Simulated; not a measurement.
CaHCl: levels along high-symmetry lines

```yaml
crystal:
  lattice:
    - [3.85100, 0.00000, 0.00000]
    - [0.00000, 3.85100, 0.00000]
    - [0.00000, 0.00000, 6.86100]
  atoms:
    - { symbol: Ca, position: [0.00000, 0.50000, 0.14600] }
    - { symbol: Ca, position: [0.50000, 0.00000, 0.85400] }
    - { symbol: H, position: [0.00000, 0.00000, 0.00000] }
    - { symbol: H, position: [0.50000, 0.50000, 0.00000] }
    - { symbol: Cl, position: [0.00000, 0.50000, 0.69500] }
    - { symbol: Cl, position: [0.50000, 0.00000, 0.30500] }
```

Atoms are numbered in the order listed.

The cell comes from COD entry 9009165, which wasn't checked; take it as a given geometry.

These are results of an electronic-structure code, DFT, PBE, all-electron LAPW, scalar-relativistic, not measurements.

Settings: a Γ-centred 7×7×4 k mesh, Fermi–Dirac smearing of 0.02 eV, basis error target 1 meV/atom, no spin polarisation.

Points in fractions of the reciprocal vectors of this cell: Γ (0, 0, 0), X (0, 0.5, 0), M (0.5, 0.5, 0), Z (0, 0, 0.5), R (0, 0.5, 0.5), A (0.5, 0.5, 0.5). The path joins them by straight lines in the order Γ–X–M–Γ–Z–R–A–Z–X; legs that retrace an earlier one aren't tabulated. Energies are in eV from the top of the valence band.

Q: Is there a gap, and where are the band edges?

A: 4.34 eV, direct at Z (0, 0, 0.5).

Q: List the levels between -14 and 5.5 eV at the symmetry points.

A: 
Γ: -13.89, -4.31, -2.09, -1.98 (×2), -1.70 (×2), -1.37, -0.91, 4.51, 4.96 (×2), 5.12
X: -13.84 (×2), -3.67 (×2), -2.71 (×2), -1.95 (×2), -0.38 (×2), 5.02 (×2), 5.09 (×2)
M: -13.82 (×2), -3.28 (×2), -2.60 (×2), -2.28 (×2), -1.21 (×2), 4.55 (×2)
Z: -13.98, -4.06, -3.05, -2.02 (×2), -1.66 (×2), -1.36, 0.00, 4.34, 4.82, 5.01 (×2)
R: -13.83 (×2), -3.95 (×2), -2.13 (×2), -1.95 (×2), -0.87 (×2), 5.26 (×2)
A: -13.81 (×2), -3.14 (×2), -2.87 (×2), -2.38 (×2), -1.02 (×2), 5.42 (×2)

Kohn–Sham gaps of semilocal functionals usually fall short of measured ones.

The run behind this (6 atoms in its input) took 24 s (wall time) on 2 threads of Arm Neoverse V1. Command: `dft run input.yaml --threads 2 --pin off --max-ram 6144MiB --backend cpu --events-out ev --progress --plain --runs-dir out`. The host was shared, and the program was a development build.
